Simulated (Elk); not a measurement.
**MnSe under changes of volume**

One of the cells (20.443 Å³/atom); the others are scaled copies at fixed shape and fractional positions:

```
CELL_PARAMETERS angstrom
0.00000 2.73429 2.73429
2.73429 0.00000 2.73429
2.73429 2.73429 0.00000
ATOMIC_POSITIONS crystal
Se 0.50000 0.50000 0.50000
Mn 0.00000 0.00000 0.00000
```

The cell is a database's computed one.

- Program: Elk 11.2.3 (patched build)
- Functional: LDA
- Potentials or basis: APW+lo converged
- rgkmax: 10
- k mesh: 8 × 8 × 8
- Occupations: fermi-dirac, width 0.05 eV
- Spin: collinear spin, ferromagnetic start
- Seed fields in the spheres: [0.0, 4.0] a.u.

| volume (Å³/atom) | energy over the lowest point (meV/atom) | moment (μB per cell) |
| --- | --- | --- |
| 19.216 | 0.00 | 4.54 |
| 19.625 | 17.63 | 4.58 |
| 20.034 | ? | ? |
| 20.443 | 60.15 | 4.65 |
| 20.851 | 84.66 | 4.67 |
| 21.260 | 111.33 | 4.68 |
| 21.669 | 139.68 | 4.71 |

Question: What does the run at 20.034 Å³/atom give?

Answer: Energy over the lowest point 37.83 meV/atom; moment 4.62 μB per cell.

Worked out: A Birch-Murnaghan fit of order 3 (a polynomial in V^(-2/3)) to the other rows has no minimum within the range. It gives 37.72 meV/atom at 20.034 Å³/atom, against the run's 37.83. A parabola through the other rows of the moment, of slope 0.0788 μB per Å³/atom there, gives 4.62 μB, against the run's 4.62.

Energies are extrapolated to zero smearing.

Caveats: no other magnetic states were tried; a cell with one magnetic atom can't hold antiferromagnetic order, which such compounds often take.

Timing: 7 timed runs behind this (LDA equation of state; inputs of 2 atoms) took 60 to 74 s of wall time each (median 66 s), on 4 threads of Arm Neoverse V2. Launch command: `OMP_NUM_THREADS=4 elk`. The hosts were shared with other jobs.
